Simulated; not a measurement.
Runs of the program on Ni3Pt. It takes space group Pm-3m (No. 221, cubic). The conventional cell has a = 3.625 Å, b = 3.625 Å, c = 3.625 Å, α = 90.00°, β = 90.00°, γ = 90.00°. Around Pt (site symmetry m-3m) lie 12 Ni at 2.56 Å. Around Ni (site symmetry 4/mmm) lie 4 Pt at 2.56 Å and 8 Ni at 2.56 Å. The cell comes from a database or a generator and needn't be the stable form of this composition.

| task | level | spin | cutoff (eV) | basis error allowed | gap on the mesh (eV) | pressure (GPa) | moment (μB) | V0 of scaled cells (Å³/atom) | B0 (GPa) |
| --- | --- | --- | --- | --- | --- | --- | --- | --- | --- |
| equation of state | PBEsol | collinear, ferromagnetic start | - | 0.001 eV/atom | - | - | - | 11.64 | (a) |
| band structure | PBEsol | collinear, ferromagnetic start | 285 | 0.002 eV/atom | - | -5.0 | 2.08 | - | - |
| single point | PBEsol | off | 285 | 0.002 eV/atom | none | -6.6 | - | - | - |
| equation of state | LDA | collinear, ferromagnetic start | - | 0.002 eV/atom | - | - | - | (b) | 264 |
| single point | PBEsol | collinear, ferromagnetic start | 307 | 0.001 eV/atom | none | -5.0 | 2.08 | - | - |
| band structure | LDA | collinear, ferromagnetic start | 285 | 0.002 eV/atom | - | -12.1 | 1.99 | - | - |

Alike in all rows: potentials or basis all-electron LAPW, scalar-relativistic; cell as given; k mesh 7 × 7 × 7; smearing fermi-dirac 0.05 eV.

**Question.** Estimate the missing entries.

**Answer.** (a) 241; (b) 11.30.

A k mesh can miss the band edges, and the runs leave out spin-orbit coupling on Pt.

A gap of «none» marks a metal or a gap under the smearing width.

Not every run made on this cell is shown here.

Wall time of the runs with 4 atoms in the input: PBEsol single point (2 runs), 7.5 to 14 s each; LDA band structure, 21 s; PBEsol band structure, 21 s; PBEsol equation of state, 1.8 min; LDA equation of state, 2 min. They ran on 4 threads of various Arm Neoverse and Intel Xeon processors. This isn't a like-for-like benchmark. The hosts were shared with other jobs. The program was a development build.
